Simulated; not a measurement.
## Pd: the effect of functional

Pd:

```
Pd
1.0
    -1.60312    1.60312    1.60312
     1.60312   -1.60312    1.60312
     1.60312    1.60312   -1.60312
Pd
1
Direct
  0.00000 0.00000 0.00000
```

This isn't the form of Pd at room conditions, which is fcc.

The cell isn't the ideal one: volume scaled by 1.06.

Alike in all runs:

- Program: an electronic-structure code
- Task: single point
- Potentials or basis: all-electron LAPW, scalar-relativistic
- Cutoff: 261 eV (chosen from the basis error)
- Basis error allowed: 0.001 eV/atom
- k mesh: 12 × 12 × 12
- Occupations: fermi-dirac, width 0.05 eV
- Spin: no spin polarisation

| functional | pressure (GPa) |
| --- | --- |
| LDA | -21.8 |
| PBEsol | ? |
| r2SCAN | -12.9 |

What does the run with functional PBEsol give?

Pressure -17.0 GPa.

Timing: 3 timed runs behind this took 6.4 to 8.2 s of wall time each, on one thread of AMD EPYC 7R43 (Zen 3). The hosts were shared, so the times are rough. The program was a development build.
